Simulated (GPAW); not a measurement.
Set up this calculation in GPAW 26.7.0, as an ASE script.

- Task: equation of state
- Functional: PBE
- Potentials or basis: GPAW PAW data sets (gpaw-data 1.2.1)
- Basis: fd
- Grid spacing: 0.16 Å
- k mesh: 6 × 6 × 3
- Occupations: fermi-dirac, width 0.05 eV
- Spin: no spin polarisation
- Maxiter: 150
- Eos scales: [0.94, 0.96, 0.98, 1.0, 1.02, 1.04, 1.06]

The structure of SnS2 (Berndtite-2T) lies in SnS2.cif:

```cif
data_SnS2
_cell_length_a 3.63900000
_cell_length_b 3.63900000
_cell_length_c 5.86800000
_cell_angle_alpha 90.00000000
_cell_angle_beta 90.00000000
_cell_angle_gamma 120.00000000
_space_group_name_H-M_alt 'P-3m1'
_space_group_name_Hall '-P 3 2"'
_space_group_IT_number 164
loop_
_space_group_symop_operation_xyz
'x,y,z'
'-x,-y,-z'
'-y,x-y,z'
'y,-x+y,-z'
'-x+y,-x,z'
'x-y,x,-z'
'y,x,-z'
'-y,-x,z'
'x-y,-y,-z'
'-x+y,y,z'
'-x,-x+y,-z'
'x,x-y,z'
loop_
_atom_site_label
_atom_site_type_symbol
_atom_site_symmetry_multiplicity
_atom_site_Wyckoff_symbol
_atom_site_fract_x
_atom_site_fract_y
_atom_site_fract_z
_atom_site_occupancy
Sn1 Sn 1 a 0.0000000000 0.0000000000 0.0000000000 1
S1 S 2 d 0.6666666667 0.3333333333 0.7500000000 1
```

One way to write it, as run:

run.py

```python
from ase.eos import EquationOfState
from ase.io import Trajectory, read
from ase.units import GPa
from gpaw import GPAW

atoms = read('SnS2.cif')

traj = Trajectory('eos.traj', 'w')
volumes, energies = [], []
for x in [0.94, 0.96, 0.98, 1.0, 1.02, 1.04, 1.06]:
    a = atoms.copy()
    a.set_cell(atoms.cell * x**(1 / 3), scale_atoms=True)
    calc = GPAW(mode='fd',
                h=0.16,
                xc='PBE',
                kpts={'size': (6, 6, 3), 'gamma': True},
                occupations={'name': 'fermi-dirac', 'width': 0.05},
                nbands=24,
                convergence={'density': 1e-05, 'energy': 1e-05},
                maxiter=150,
                txt=f'eos-{x:.2f}.txt')
    a.calc = calc
    energies.append(a.get_potential_energy(force_consistent=True))
    volumes.append(a.get_volume())
    calc.write(f'eos-{x:.2f}.gpw')
    traj.write(a)
    print(f'{x:.2f} {volumes[-1]:10.4f} A^3 {energies[-1]:14.6f} eV', flush=True)

v0, e0, B = EquationOfState(volumes, energies, eos='birchmurnaghan').fit()
print(f'V0 = {v0:.4f} A^3, E0 = {e0:.6f} eV, B0 = {B / GPa:.2f} GPa')
```

Potentials or basis: GPAW PAW data sets (gpaw-data 1.2.1), fd.

Command:

```console
$ OMP_NUM_THREADS=1 python run.py
```

It gave:

```json
{"Equilibrium volume": "23.58 Å³/atom", "Bulk modulus at fixed shape and positions": "69 GPa", "Pressure derivative of the bulk modulus": "5.3 (rough: it moves with the points fitted)"}
```

Caveat: the cell was scaled at fixed shape and fractional positions, which overstates the stiffness of a crystal with free parameters, most of all of layers and chains; this functional lacks dispersion, which binds the layers, so the pressure and a relaxed spacing across them are unreliable.

It took 6.4 min on 1 thread of Arm Neoverse V1, on a shared host, peak memory 0.52 GiB.
